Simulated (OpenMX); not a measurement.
CaGe2:

```
Ge Ca
1.0
     1.98769    1.14759    5.24761
    -1.98769    1.14759    5.24761
     0.00000   -2.29518    5.24761
Ge Ca
2 1
Direct
  0.20148 0.20148 0.20148
  0.79852 0.79852 0.79852
  0.00000 0.00000 0.00000
```

The cell comes from a database or a generator and needn't be the stable form of this composition.

* Program: OpenMX 3.8.5
* Task: single point
* Functional: PBE
* Potentials or basis: OpenMX 2013 PBE set, Ge7.0-s3p2d2, Ca9.0-s3p2d1, grid cutoff 300 Ry
* k mesh: 9 × 9 × 9
* Occupations: fermi-dirac, width 0.05 eV
* Spin: no spin polarisation

On this cell: pressure 2.1 GPa; largest force 0.287 eV/Å; band gap on the k mesh none (metal or under the smearing width).

The same run follows on a disturbed copy (atoms moved at random, drawn with an rms of 0.05 Å):

```
Ge Ca
1.0
     1.98769    1.14759    5.24761
    -1.98769    1.14759    5.24761
     0.00000   -2.29518    5.24761
Ge Ca
2 1
Direct
  0.19974 0.21388 0.18977
  0.79765 0.80482 0.80045
  0.00175 0.00168 0.99989
```

Problem. What changes?

Solution. The energy (extrapolated to zero smearing) moves by +9.0 meV/atom; pressure 2.5 GPa; largest force 0.697 eV/Å; band gap on the k mesh none (metal or under the smearing width).

Forces in eV/Å, atoms in the order of the input:
```
Ge   0.147 -0.314  0.605
Ge  -0.099  0.279 -0.600
Ca  -0.049  0.036  0.001
```

Caveats: the basis of atomic orbitals isn't converged, which shifts pressures, moduli and gaps.

Time and hardware: of two timed runs behind this (PBE single point; inputs of 3 atoms), the shorter took 83 s of wall time and the longer 90 s, on one thread of Arm Neoverse V2. Launch command: `openmx CaGe2.dat -nt 1 > CaGe2.std`. The hosts were shared, so the times are rough.
